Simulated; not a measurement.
Crystal: Sn2Pt.

```
Pt Sn
1.0
     0.00000    3.21250    3.21250
     3.21250    0.00000    3.21250
     3.21250    3.21250    0.00000
Pt Sn
1 2
Cartesian
  0.0000 0.0000 0.0000
  4.8187 4.8187 4.8187
  1.6062 1.6062 1.6062
```

```yaml
Program: an electronic-structure code
Task: relaxation of cell and atoms
Functional: RPBE
Dispersion: D3(BJ)
Potentials_or_basis: built-in PAW
Cutoff: "420 eV (not typed: the program's choice for these potentials)"
k_mesh: 7 × 7 × 7
Occupations: fermi-dirac, width 0.05 eV
Spin: no spin polarisation
```

At the start: volume 22.10 Å³/atom.

Task: How do energy, volume and symmetry change on relaxing?

Result: It ends after 5 steps and the volume is 19.76 Å³/atom (-10.6 %); space group Fm-3m (No. 225, to 0.05 Å).

The path:
| step | energy change (eV) | largest force (eV/Å) | volume (Å³) |
| --- | --- | --- | --- |
| 1 | 0.0000 | 0.0000 | 66.31 |
| 2 | -0.2979 | 0.0000 | 56.87 |
| 3 | -0.3471 | 0.0000 | 59.77 |
| 4 | -0.3495 | 0.0000 | 59.29 |
| 5 | -0.3453 | 0.0000 | 59.29 |

Final structure:
```
Pt Sn
1.0
     0.00000    3.09485    3.09485
     3.09485    0.00000    3.09485
     3.09485    3.09485    0.00000
Pt Sn
1 2
Direct
  0.00000 0.00000 0.00000
  0.75000 0.75000 0.75000
  0.25000 0.25000 0.25000
```

Caveat: the plane-wave basis is chosen anew once the cell has moved, so the energies of steps on either side of that aren't comparable; the volume moved by -11 % from the deposited cell, more than functionals usually miss; pairwise dispersion overbinds metals, which lowers pressure and volume; the PAW data sets come from PBE, with cores solved anew for the run's functional, which leaves a small shift of forces and pressure.

A run of the RPBE+D3(BJ) cell relaxation behind this (3 atoms in its input) needed 7.5 s of wall time on one thread of Intel Xeon at 2.3 GHz, with a peak memory of 0.4 GiB. The command was `dft run input.yaml --threads 1 --pin off --max-ram 3584MiB --backend cpu --events-out ev --progress --plain --runs-dir out`. The host was shared, and the program was a development build.
